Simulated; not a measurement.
## SnAu: do energies and stresses tell the same story?

The calculation used DFT PBE, scalar-relativistic, plane waves, PAW.

Settings: cutoff 420 eV, Γ-centred mesh 12×12×8 on the computed 4-atom cell, Gaussian smearing of 0.10 eV; no spin polarisation.

Relaxed cell: P6_3/mmc, a = 4.414 Å, b = 4.414 Å, c = 5.670 Å, α = 90.00°, β = 90.00°, γ = 120.00°, 4 atoms in the primitive cell. Whether it is the stable form of this composition wasn't checked.

Energies at zero smearing and pressures from the stress tensor, at volumes with shape and atoms relaxed:
```tsv
V (Å³/atom)	E − E(first) (meV/atom)	P (GPa)
21.049	0.00	13.03
21.766	-48.59	8.78
22.484	-79.90	5.28
23.202	-96.94	2.38
23.919	-102.10	-0.03
24.637	-97.34	-2.04
25.354	-84.36	-3.70
26.311	-56.70	-5.46
```

Question: Check P = −dE/dV between neighbouring volumes, and get the bulk modulus from the pressures alone.

Answer: With 1 eV/Å³ = 160.2 GPa:
```json
{"middle V (Å³/atom)": "21.408", "−ΔE/ΔV (GPa)": "10.848", "mean P (GPa)": "10.904"}
{"middle V (Å³/atom)": "22.125", "−ΔE/ΔV (GPa)": "6.992", "mean P (GPa)": "7.029"}
{"middle V (Å³/atom)": "22.843", "−ΔE/ΔV (GPa)": "3.805", "mean P (GPa)": "3.826"}
{"middle V (Å³/atom)": "23.560", "−ΔE/ΔV (GPa)": "1.152", "mean P (GPa)": "1.171"}
{"middle V (Å³/atom)": "24.278", "−ΔE/ΔV (GPa)": "-1.063", "mean P (GPa)": "-1.037"}
{"middle V (Å³/atom)": "24.995", "−ΔE/ΔV (GPa)": "-2.899", "mean P (GPa)": "-2.870"}
{"middle V (Å³/atom)": "25.833", "−ΔE/ΔV (GPa)": "-4.632", "mean P (GPa)": "-4.580"}
```

The two differ by 0.06 GPa at most. The mean of two end pressures misses the average over a step by about ΔV² P″/12, up to 0.07 GPa here; with that taken off 0.02 GPa remains. Around V = 23.919 Å³/atom, the two neighbours give B = −V ΔP/ΔV = 23.919 × 4.42 / 1.435 = 73.6 GPa, against B0 = 73.5 GPa from the Birch–Murnaghan fit of the energies.

Spin–orbit coupling is left out, which can shift energies with elements as heavy as these.

Energies and stresses tell the same story: both place equilibrium near 23.919 Å³/atom, and they give practically the same bulk modulus, 73.6 against 73.5 GPa. The mean pressure lies slightly above the energy slope in every interval, as expected for a convex P(V) curve. The small remainder probably reflects the finite plane-wave basis and the fact that stresses under smearing follow the electronic free energy rather than the energy extrapolated to zero smearing.

The pressure changes ever more slowly with volume as the crystal expands. This is the usual anharmonicity of bonding: compression rapidly strengthens Pauli repulsion, including that involving the filled Au 5d shell, and raises the electronic kinetic energy, while expansion weakens the cohesive forces. The modulus describes the response to hydrostatic load with the cell shape free to adjust, so it doesn't separate the stiffness along c from that in the basal plane. The agreement supports the numerical consistency of the equation of state, but not the accuracy of PBE, which often overestimates volumes and underestimates stiffness in compounds of heavy metals.

Wall times with 4 atoms in the input, where recorded: PBE cell relaxation, 21 s on 2 threads of Intel Xeon 6975P-C (Granite Rapids); PBE fixed-volume relaxation (7 runs), 20 to 26 s each on one thread of Intel Xeon 6975P-C (Granite Rapids); PBE single point, 88 s on one thread of AMD EPYC 7R43 (Zen 3). Launch command of the longest: `dft run input.yaml --threads 1 --pin off --max-ram 2560MiB --backend cpu --events-out ev --progress --plain --runs-dir out`. The times give a sense of scale, and aren't a controlled comparison. The hosts were shared with other jobs. The program was a development build.
